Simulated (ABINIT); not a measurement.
Write the native input for ABINIT 10.8.3 (patched build) that does the following.

```yaml
Task: single point
Functional: PBEsol
Potentials_or_basis: JTH PAW PBE v2.0
Cutoff: 707 eV
k_mesh: 9 × 9 × 5
Occupations: fermi-dirac, width 0.05 eV
Spin: no spin polarisation
Fine-grid_cutoff: 1306.15 eV
```

Crystal: CuO.

```
Cu O
1.0
     2.87950    0.00000    0.00000
     0.03907    2.87928    0.00000
     0.01750    0.01724    5.17634
Cu O
2 2
Direct
  0.00000 0.50000 0.00000
  0.50000 0.00000 0.50000
  0.99842 0.00167 0.74989
  0.00158 0.99833 0.25011
```

The cell comes from a database or a generator and needn't be the stable form of this composition.

One way to write it, as run:

run.abi

```
# Pseudopotentials
pp_dirpath "./"
pseudos "Cu.GGA_PBE-JTH.xml, O.GGA_PBE-JTH.xml"

# Structure
acell 2.8795009639 2.8795445824 5.1763974908 Angstrom
rprim
     1.0000000000     0.0000000000     0.0000000000
     0.0135690756     0.9999079359     0.0000000000
     0.0033798383     0.0033314483     0.9999887390
ntypat 2
znucl 29 8
natom 4
typat 1 1 2 2
xred
     0.0000000000     0.5000000000     0.0000000000
     0.5000000000     0.0000000000     0.5000000000
     0.9984239700     0.0016717800     0.7498871000
     0.0015760300     0.9983282200     0.2501129000
chkprim 0
chksymtnons 0
tolsym 1.0e-6

# Plane-wave basis
ecut 26.0
pawecutdg 48.0
pawxcdev 0

# k points
kptopt 1
ngkpt 9 9 5
nshiftk 1
shiftk 0.0 0.0 0.0

# Exchange and correlation
ixc -116133

# Bands and occupations
nband 30
occopt 3
tsmear 0.05 eV

# SCF cycle
nstep 100
tolvrs 1.0e-9

# Output
iomode 3
prtwf 0
prtden 0
prteig 0
prtebands 0
```

Potentials or basis: JTH PAW PBE v2.0.

The run is started by

```sh
$ abinit run.abi > log 2>&1
```

It gave:

```
Pressure                                              : -1.8 GPa
Largest force                                         : 0.013 eV/Å
Band gap on the k mesh                                : none (metal or under the smearing width)
Valence electrons inside the program's atomic spheres : Cu 17.33; O 4.50
```

Caveat: the PAW data sets were made with another functional, which shifts forces and pressure a little; the run has no spin polarisation; semilocal functionals often make such compounds metallic where correlation or magnetic order opens a gap, which also shifts bond lengths.

It took 5 min on 1 thread of AMD EPYC 9R45 96-Core Processor (Zen 5), on a shared host, peak memory 0.38 GiB.
